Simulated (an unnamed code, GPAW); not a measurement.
AlHO2: GLLB-SC, run from Python

These are simulated results from GPAW 26.7.0, not measurements. The cell began as a measured structure and was relaxed with r2SCAN+rVV10 in plane waves (unnamed code). All runs are without spin polarisation.

It is orthorhombic, Cmc2_1 (No. 36); a = 2.860 Å, b = 11.984 Å, c = 3.696 Å in the conventional setting, 7.92 Å³ an atom. Around Al lie 6 O at 1.88–1.94 Å; around H lie 1 O at 0.99 Å; around O lie 4 Al at 1.88–1.94 Å; around O lie 1 H at 0.99 Å and 2 Al at 1.89 Å.

GLLB-SC is a model potential. Its fundamental gap is the Kohn-Sham gap plus a derivative discontinuity, which the script evaluates at the band edges among the listed k points. Its total energy isn't variational and serves nothing here.

run.py reads:

```python
import json
from ase import Atoms
from gpaw import GPAW, PW, FermiDirac

atoms = Atoms(['Al', 'Al', 'H', 'H', 'O', 'O', 'O', 'O'],
              cell=[[1.429771, -5.99204091, 0.0], [1.429771, 5.99204091, 0.0], [0.0, 0.0, 3.69573608]],
              scaled_positions=[[0.318880891, 0.681119109, 0.22778636], [0.681119109, 0.318880891, 0.72778636], [0.979055693, 0.020944307, 0.416333398], [0.020944307, 0.979055693, 0.916333398], [0.70892442, 0.29107558, 0.228258261], [0.29107558, 0.70892442, 0.728258261], [0.921385357, 0.078614643, 0.22372198], [0.078614643, 0.921385357, 0.72372198]],
              pbc=True)
calc = GPAW(mode=PW(400), xc='GLLBSC', kpts={'size': (6, 6, 4), 'gamma': True},
            occupations=FermiDirac(0.02), maxiter=100, legacy_gpaw=True, txt='gpaw.txt')
atoms.calc = calc
res = {'energy': atoms.get_potential_energy(force_consistent=True)}
res['electrons'] = calc.get_number_of_electrons()
res['k'] = calc.get_ibz_k_points().tolist()
res['levels'] = [calc.get_eigenvalues(kpt=i).tolist() for i in range(len(res['k']))]
points = [[0.0, 0.0, 0.0], [-0.5, 0.5, 0.0], [-0.264234, 0.735766, 0.0], [0.264234, 0.264234, 0.0], [0.0, 0.0, 0.5], [0.264234, 0.264234, 0.5], [-0.264234, 0.735766, 0.5], [-0.5, 0.5, 0.5], [0.0, 0.5, 0.0], [0.479167, -0.479167, 0.0]]
bands = calc.fixed_density(kpts=points, symmetry='off', nbands=round(res['electrons']) // 2 + 6, convergence={'bands': -2}, txt='bands.txt')
res['points'] = [bands.get_eigenvalues(kpt=i).tolist() for i in range(len(points))]
homo, lumo = bands.get_homo_lumo()
potential = calc.hamiltonian.xc.response.calculate_discontinuity_potential(homo, lumo)
res['discontinuity'] = bands.hamiltonian.xc.response.calculate_discontinuity(potential)
json.dump(res, open('results.json', 'w'))
print('free energy (eV):', round(res['energy'], 5))
```

Command: `python run.py`.

The log gpaw.txt, trimmed of paths, versions and times, then the last line on the terminal. An iter line gives the energy in eV and the logarithms of the changes of orbitals (plane waves alone) and density (c: converged):

```
___ ___ ___ _ _ _
 |   |   |_  | | | |

 | | | | | . | | | |

 |__ |  _|___|_____|  26.7.0
 |___|_|

Input parameters:
  kpts: {gamma: True,
         size: (6, 6, 4)}
  maxiter: 100
  mode: {ecut: 400.0,
         name: pw}
  occupations: {fixmagmom: False,
                name: fermi-dirac,
                width: 0.02}
  xc: GLLBSC

System changes: positions, numbers, cell, pbc, initial_charges, initial_magmoms

Initialize ...

species:
  Al:
    name:    Aluminium
    Z:       13.0
    valence: 3
    core:    10
    charge:  0.0  # [|e|]
    compensation charges:
      type: gauss
      rc: 0.34  # [Å]
      lmax: 2
    cutoffs:
      filter: 1.91  # [Å]
      core: 2.36  # [Å]
    projectors
    | kind |    occ | energy [eV] | rcut [Å] |

    |------|--------|-------------|----------|

    |   3s |  2.000 |      -7.950 |    1.085 |

    |   3p |  1.000 |      -3.225 |    1.085 |

    |    s |        |      19.261 |    1.085 |

    |    p |        |      23.986 |    1.085 |

    |    d |        |       0.000 |    1.085 |

    Using partial waves for Al as LCAO basis

  H:
    name:    Hydrogen
    Z:       1.0
    valence: 1
    core:    0
    charge:  0.0  # [|e|]
    compensation charges:
      type: gauss
      rc: 0.15  # [Å]
      lmax: 2
    cutoffs:
      filter: 0.85  # [Å]
      core: 0.53  # [Å]
    projectors
    | kind |    occ | energy [eV] | rcut [Å] |

    |------|--------|-------------|----------|

    |   1s |  1.000 |     -10.450 |    0.476 |

    |    s |        |      16.761 |    0.476 |

    |    p |        |       0.000 |    0.476 |

    Using partial waves for H as LCAO basis

  O:
    name:    Oxygen
    Z:       8.0
    valence: 6
    core:    2
    charge:  0.0  # [|e|]
    compensation charges:
      type: gauss
      rc: 0.21  # [Å]
      lmax: 2
    cutoffs:
      filter: 1.17  # [Å]
      core: 0.83  # [Å]
    projectors
    | kind |    occ | energy [eV] | rcut [Å] |

    |------|--------|-------------|----------|

    |   2s |  2.000 |     -28.986 |    0.688 |

    |   2p |  4.000 |     -13.358 |    0.598 |

    |    s |        |      -1.774 |    0.688 |

    |    p |        |      13.853 |    0.598 |

    |    d |        |       0.000 |    0.619 |

    Using partial waves for O as LCAO basis

Reference energy: -21338.202813  # eV

Spin-paired calculation

Convergence criteria:
 Maximum [total energy] change in last 3 cyles: 0.0005 eV / valence electron
 Maximum integral of absolute [dens]ity change: 0.0001 electrons / valence electron
 Maximum integral of absolute [eigenst]ate change: 4e-08 eV^2 / valence electron
 Maximum number of scf [iter]ations: 100
 (Square brackets indicate name in SCF output, whereas a 'c' in
 the SCF output indicates the quantity has converged.)

Symmetries present (total): 2

  ( 1  0  0)  ( 0 -1  0)
  ( 0  1  0)  (-1  0  0)
  ( 0  0  1)  ( 0  0  1)

144 k-points: 6 x 6 x 4 Monkhorst-Pack grid + [1/12,1/12,1/8]
47 k-points in the irreducible part of the Brillouin zone
       k-points in crystal coordinates                weights
   0:     0.00000000    0.00000000    0.00000000          1/144
   1:     0.00000000    0.00000000    0.25000000          2/144
   2:     0.00000000    0.00000000    0.50000000          1/144
   3:     0.16666667   -0.16666667   -0.25000000          2/144
   4:     0.16666667   -0.16666667    0.00000000          2/144
   5:     0.16666667   -0.16666667    0.25000000          2/144
   6:     0.16666667   -0.16666667    0.50000000          2/144
   7:     0.16666667    0.00000000   -0.25000000          4/144
   8:     0.16666667    0.00000000    0.00000000          4/144
   9:     0.16666667    0.00000000    0.25000000          4/144
          ...
  46:     0.50000000    0.50000000    0.50000000          1/144

Wave functions: Plane wave expansion
  Cutoff energy: 400.000 eV
  Number of coefficients (min, max): 1124, 1164
  Pulay-stress correction: 0.000000 eV/Ang^3 (de/decut=0.000000)
  Using FFTW library
  ScaLapack parameters: grid=1x1, blocksize=None
  Wavefunction extrapolation:
    Improved wavefunction reuse through dual PAW basis

Occupation numbers: Fermi-Dirac:
  width: 0.0200  # eV

Eigensolver
   Davidson(niter=2)

Densities:
  Coarse grid: 30*30*18 grid
  Fine grid: 60*60*36 grid
  Total Charge: 0.000000

Density mixing:
  Method: separate
  Backend: msr1
  Linear mixing parameter: 0.05
  old densities: 10
  Width of damping distribution: 1.1
  Damping of long wavelength oscillations: 20

Hamiltonian:
  XC and Coulomb potentials evaluated on a 60*60*36 grid
  Using the GLLBSC Exchange-Correlation functional
  External potential:
    NoExternalPotential

XC parameters: GLLBSC functional being used consists of
  -----------------------------------------------------------------------
  | Weight | Module     | Description                                   |

  -----------------------------------------------------------------------
  |  1.000 | SCREENING  | GGA_X_PBE_SOL with 2 nearest neighbor stencil |

  |  1.000 | RESPONSE   | eps=0.0500 eV                                 |

  |  1.000 | XC         | GGA_C_PBE_SOL with 2 nearest neighbor stencil |

  -----------------------------------------------------------------------

Total number of cores used: 1

Number of atoms: 8
Number of atomic orbitals: 26
Number of bands in calculation: 24
Number of valence electrons: 32
Bands to converge: occupied

... initialized

Initializing position-dependent things.

Density initialized from atomic densities
Creating initial wave functions:
  24 bands from LCAO basis set
Positions:
   0 Al     1.429771    2.170546    0.841838    ( 0.0000,  0.0000,  0.0000)
   1 Al     1.429771   -2.170546    2.689706    ( 0.0000,  0.0000,  0.0000)
   2 H      1.429771   -5.741043    1.538658    ( 0.0000,  0.0000,  0.0000)
   3 H      1.429771    5.741043    3.386526    ( 0.0000,  0.0000,  0.0000)
   4 O      1.429771   -2.503767    0.843582    ( 0.0000,  0.0000,  0.0000)
   5 O      1.429771    2.503767    2.691450    ( 0.0000,  0.0000,  0.0000)
   6 O      1.429771   -5.049917    0.826817    ( 0.0000,  0.0000,  0.0000)
   7 O      1.429771    5.049917    2.674685    ( 0.0000,  0.0000,  0.0000)

Unit cell:
           periodic     x           y           z      points  spacing
  1. axis:    yes    1.429771   -5.992041    0.000000    30     0.0927
  2. axis:    yes    1.429771    5.992041    0.000000    30     0.0927
  3. axis:    yes    0.000000    0.000000    3.695736    18     0.2053

  Lengths:   6.160260   6.160260   3.695736
  Angles:   90.000000  90.000000 153.159005

Effective grid spacing dv^(1/3) = 0.1575

iter:   1   -57.541350
iter:   2   -57.959281   -1.63  -0.74
iter:   3   -47.475517   -0.48  -0.75
iter:   4   -47.054078   -1.91  -1.06
iter:   5   -48.036755   -1.15  -1.22
iter:   6   -46.643143   -2.05  -1.46
iter:   7   -46.451786   -2.89  -2.14
iter:   8   -46.588424   -3.35  -2.15
iter:   9   -46.619854   -3.94  -2.75
iter:  10   -46.619041   -4.57  -3.16
iter:  11   -46.612418c  -5.19  -3.45
iter:  12   -46.610344c  -5.76  -4.06c
iter:  13   -46.612983c  -6.25  -3.98
iter:  14   -46.613613c  -7.02  -4.50c
iter:  15   -46.613836c  -7.53c -4.76c

Converged after 15 iterations.

Energy contributions relative to reference atoms: (reference = -21338.202813)

Kinetic:        +37.744364
Potential:      -24.092473
External:        +0.000000
XC:             -59.794552
Entropy (-ST):   -0.000000
Local:           -0.471175
SIC:             +0.000000
--------------------------
Free energy:    -46.613836
Extrapolated:   -46.613836

GLLBSC response reference energy: 1.42413 eV (from HOMO)

Showing only first 2 kpts
 Kpt  Band  Eigenvalues  Occupancy
  0    14      0.82467    2.00000
  0    15      1.42402    2.00000
  0    16      7.96565    0.00000
  0    17     11.98888    0.00000

  1    14      0.57731    2.00000
  1    15      1.01402    2.00000
  1    16      9.16645    0.00000
  1    17     12.19309    0.00000

Fermi level: 2.60800

Gap: 6.542 eV
Transition (v -> c):
  (s=0, k=0, n=15, [0.00, 0.00, 0.00]) -> (s=0, k=0, n=16, [0.00, 0.00, 0.00])
No difference between direct/indirect transitions

free energy (eV): -46.61384
```

The gap in the log is over the mesh alone; results.json adds the listed points. GLLB-SC gives a gap of 8.87 eV (6.542 eV Kohn-Sham over the listed points plus 2.330 eV discontinuity). On the same cell, plane-wave PBE (unnamed code, 10×10×8 k points and the special points) gives a gap of 5.56 eV and r2SCAN a gap of 6.24 eV; on shared hosts these took about 32 and 64 core-seconds on the 8-atom cell. Semilocal gaps usually lie below measured ones.
